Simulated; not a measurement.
## NaF (Villiaumite): the effect of functional

NaF (Villiaumite):

```
Na F
1.0
     0.00000    2.32000    2.32000
     2.32000    0.00000    2.32000
     2.32000    2.32000    0.00000
Na F
1 1
Direct
  0.00000 0.00000 0.00000
  0.50000 0.50000 0.50000
```

Alike in all runs:

- Program: an electronic-structure code
- Task: band structure
- Potentials or basis: all-electron LAPW, scalar-relativistic
- Basis error allowed: 0.001 eV/atom
- k mesh: 10 × 10 × 10
- Occupations: fermi-dirac, width 0.05 eV
- Spin: no spin polarisation

```csv
functional,cutoff,gap on the mesh (eV),pressure (GPa)
LDA,262 eV (chosen from the basis error),5.94,-4.4
PBEsol,262 eV (chosen from the basis error),?,?
r2SCAN,261 eV (chosen from the basis error),7.11,-1.5
```

Q: What does the run with functional PBEsol give?

A: gap on the mesh 6.15 eV; pressure -0.3 GPa.

Timing: 3 timed runs behind this (inputs of 2 atoms) needed 6.5 to 7.9 s of wall time each, on one thread of Intel Xeon Platinum 8259CL (Skylake/Cascade Lake). The hosts were shared with other jobs. The program was a development build.
